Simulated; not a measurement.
**Relaxing YCl**

All numbers below come from an electronic-structure code, DFT PBE, scalar-relativistic, plane waves, PAW.

The start is a database structure of YCl, space group R-3m (No. 166).

The final relaxation ran on this input, with the default PAW datasets:

```yaml
crystal:
  lattice:
    - [1.8714938063, 1.0805074528, 10.2091168465]
    - [-1.8714938063, 1.0805074528, 10.2091168465]
    - [0.0, -2.1610149057, 10.2091168465]
  atoms:
    - { symbol: "Y", position: [0.2131518691, 0.2131518691, 0.2131518691] }
    - { symbol: "Y", position: [0.7868481309, 0.7868481309, 0.7868481309] }
    - { symbol: Cl, position: [0.3963622665, 0.3963622665, 0.3963622665] }
    - { symbol: Cl, position: [0.6036377335, 0.6036377335, 0.6036377335] }
basis:
  ecutwfc: 420
kpoints:
  mp_grid: { grid: [12, 12, 12] }
hamiltonian:
  xc: pbe
scf:
  occupations: { method: gaussian, width: 0.1 }
output:
  forces: true
  stress: true
  eigenvalues: true
relax:
  adjacent_minimum: "off"
  f_tol: 0.01
  max_steps: 80
  cell: { stress_tol: 0.05 }
```

Launched as:

```bash
dft run input.yaml --threads 1 --pin off --max-ram 2560MiB --backend cpu --events-out ev --progress --plain --runs-dir out
```

It took 69 s on 1 thread of Arm Neoverse V1 (shared host), peak memory 0.66 GiB.

The program printed at the end:

```
SCF converged after 6 iterations
Free energy (F): -9862.251145 eV
Harris-Foulkes:  -9862.251145 eV  (|F-HF|=9.09e-12)
Internal energy: -9862.202258 eV  (E = F + TS)
E sigma→0 (E₀):  -9862.226701 eV
Entropy (-TS):   -0.048887 eV (-12.222 meV/atom)
Fermi energy:    6.338610 eV
--- Per-component energies (eV) ---
  E_band       = -342.846964
  E_kinetic    = 931.349904
  E_local      = -2366.837881  (includes V_loc(G=0)·N_el)
  E_nonlocal   = 156.213968
  E_hartree    = 839.188929
  E_xc         = -560.828569
  E_vxc        = -642.012775  (∫ρ·V_xc dr)
  E_paw        = -6969.098574  (= ΣΔE_a)
  E_vpaw       = -99.938249  (= ΣTr[D̂ρ^β])
  E_aug_tail   = 0.000187  (compensation charges beyond the density's cutoff)
  E_ewald      = -1892.190223
  E_smearing   = -0.048887  (= −TS)
  E_closure    = 0.000000  (closes the sum)
  Σ components = -9862.251145   (vs F -9862.251145, Δ=0.00e0)
--- Forces (eV/Å), atoms counted from 1 ---
  atom   1  Y      0.00000000     0.00000000    -0.00642660
  atom   2  Y      0.00000000     0.00000000     0.00642660
  atom   3  Cl     0.00000000     0.00000000    -0.00142863
  atom   4  Cl     0.00000000     0.00000000     0.00142863
  max |Σ_I F_I| component: 8.67e-19 eV/Å
--- Stress (GPa, compression-positive) ---
        0.009097       0.000000       0.000000
        0.000000       0.009097       0.000000
        0.000000       0.000000       0.011329
  P = ⅓ Tr σ = 0.0098 GPa (0.098 kbar)
--- Relaxed structure (1 steps of the walk, 1 accepted, 1 SCFs on fresh bases) ---
  F+E_penalty+E_count = -9862.25114480 eV   max|allowed force component| = 6.427e-3 eV/Å   (the final SCF, on the basis selected at the relaxed cell)
  cell:  # Å, volume = 123.8670 Å³
    - [1.871494, 1.080507, 10.209117]
    - [-1.871494, 1.080507, 10.209117]
    - [0.0, -2.161015, 10.209117]
  atoms:
    - { symbol: Y, position: [0.213152, 0.213152, 0.213152] }
    - { symbol: Y, position: [0.786848, 0.786848, 0.786848] }
    - { symbol: Cl, position: [0.396362, 0.396362, 0.396362] }
    - { symbol: Cl, position: [0.603638, 0.603638, 0.603638] }
```

Absolute energies hang on the potentials; compare differences alone.

The result has space group R-3m (No. 166). Y has 3 Cl at 2.78 Å; around Cl lie 3 Y at 2.78 Å.

Against the elements it lies at -1.50 eV/atom. The zero of energy is the elements' standard structures at the same level (Cl₂ as a molecule); no fitted shifts are applied.

The k mesh leaves about 4 meV/atom of noise in metals. No dispersion correction is applied, so the spacing between layers, chains or molecules is poorly fixed, and with it the volume and density.

Symmetry constrained the relaxation, so the result can be a saddle point.